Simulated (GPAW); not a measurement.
Ru:

```
Ru
1.0
     2.70580    0.00000    0.00000
    -1.35290    2.34329    0.00000
     0.00000    0.00000    4.28190
Ru
2
Cartesian
  1.3529 0.7811 3.2114
  0.0000 1.5622 1.0705
```

* Program: GPAW 26.7.0
* Task: relaxation of cell and atoms
* Functional: LDA
* Potentials or basis: the program's PAW data sets (release 1.2.1) made for this functional
* Cutoff: 600 eV
* Basis: pw
* k mesh: 8 × 8 × 5
* Occupations: fermi-dirac, width 0.05 eV
* Spin: no spin polarisation

At the start: pressure -14.3 GPa; volume 13.57 Å³/atom.

Problem. Where does the relaxation end?

Solution. Over 4 steps the energy falls by 25.5 meV/atom and the volume is 13.00 Å³/atom (-4.2 %); space group P6_3/mmc (No. 194, to 0.05 Å).

The path:
| step | energy change (eV) | largest force (eV/Å) | pressure (GPa) | volume (Å³) |
| --- | --- | --- | --- | --- |
| 1 | 0.0000 | 0.0000 | -14.27 | 27.15 |
| 2 | -0.0432 | 0.0000 | -6.09 | 26.45 |
| 3 | -0.0510 | 0.0000 | 0.40 | 25.97 |
| 4 | -0.0511 | 0.0000 | -0.01 | 26.00 |

Final structure:
```
CELL_PARAMETERS angstrom
2.66868 0.00000 0.00000
-1.33434 2.31114 0.00000
0.00000 0.00000 4.21545
ATOMIC_POSITIONS crystal
Ru 0.66667 0.33333 0.75000
Ru 0.33333 0.66667 0.25000
```

Caveat: the real-space grid changes only in steps as the cell moves.

Cost: the LDA cell relaxation behind this (2 atoms in its input) took 64 s of wall time on one thread of Arm Neoverse V1. The host was shared, so the time is rough.
